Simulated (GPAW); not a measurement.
Here is a GPAW 26.7.0 calculation.

The input run.py:

```python
from ase import Atoms
from ase.dft.bandgap import bandgap
from ase.io import write
from ase.units import GPa
from gpaw import GPAW, PW

atoms = Atoms(['Rh', 'Ti'],
              cell=[[3.115202, 0.0, 0.0],
                    [0.0, 3.115202, 0.0],
                    [0.0, 0.0, 3.115202]],
              scaled_positions=[[0.0, 0.0, 0.0],
                                [0.5, 0.5, 0.5]],
              pbc=True)

calc = GPAW(mode=PW(500),
            xc='PBE',
            kpts={'size': (7, 7, 7), 'gamma': True},
            occupations={'name': 'fermi-dirac', 'width': 0.05},
            nbands=26,
            maxiter=120,
            txt='gpaw.txt')
atoms.calc = calc
energy = atoms.get_potential_energy()
forces = atoms.get_forces()
stress = atoms.get_stress()
calc.write('gs.gpw')
write('result.traj', atoms)
print(f'Energy: {energy:.6f} eV')
print('Forces (eV/A):')
print(forces.round(4))
print('Stress (GPa):', (stress / GPa).round(3))
print('Fermi level:', round(calc.get_fermi_level(), 4), 'eV')
print(f'Gap: {bandgap(calc)[0]:.4f} eV, direct: {bandgap(calc, direct=True)[0]:.4f} eV')
```

Potentials or basis: GPAW PAW data sets (gpaw-data 1.2.1), pw.

Command:

```console
$ OMP_NUM_THREADS=1 python run.py
```

Predict the pressure.

-0.4 GPa.

What does it give for the band gap on the k mesh?

None (metal or under the smearing width).

Caveat: the cutoff is short for stress and forces, so pressures can be off by a GPa or more.

Timing: the PBE single point behind this (2 atoms in its input) took 11 s (wall time) on one thread of Arm Neoverse V1. The host was shared with other jobs, which can slow a run.
